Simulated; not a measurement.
**MnH2O2 (Pyrochroite): the effect of functional**

MnH2O2 (Pyrochroite):

```xyz
5
Lattice="3.2500 0.0000 0.0000 -1.6250 2.8146 0.0000 0.0000 0.0000 4.4800" Properties=species:S:1:pos:R:3 pbc="T T T"
Mn    0.0000    0.0000    0.0000
O     1.6250    0.9382    3.4675
O     0.0000    1.8764    1.0125
H     1.6250    0.9382    2.4819
H     0.0000    1.8764    1.9981
```

Alike in all runs:

* Program: an electronic-structure code
* Task: band structure
* Potentials or basis: all-electron LAPW, scalar-relativistic
* Basis error allowed: 0.002 eV/atom
* k mesh: 9 × 9 × 6
* Occupations: fermi-dirac, width 0.05 eV
* Spin: collinear spin, ferromagnetic start
* Starting moments: [4.0, 0.0, 0.0, 0.0, 0.0] μB

Problem. One run gave: pressure 7.0 GPa; largest force 1.75 eV/Å. Which functional did it use?
A. PBEsol
B. LDA
C. r2SCAN

Solution. C.

```tsv
functional	cutoff	pressure (GPa)	largest force (eV/Å)
PBEsol	718 eV (chosen from the basis error)	6.2	0.90
LDA	717 eV (chosen from the basis error)	1.7	0.60
r2SCAN	722 eV (chosen from the basis error)	7.0	1.75
```

Caveats: a cell with one magnetic atom can't hold antiferromagnetic order, which such compounds often take; forces of over 1 eV/Å show positions far from the minimum, so gaps and moduli don't describe the material at rest (some runs).

Wall time of the runs with 5 atoms in the input: LDA band structure, 18 s; PBEsol band structure, 20 s; r2SCAN band structure, 27 s. They ran on 4 threads of Intel Xeon 6975P-C (Granite Rapids). Each time covers all that its run computed. The hosts were shared, and the program was a development build.
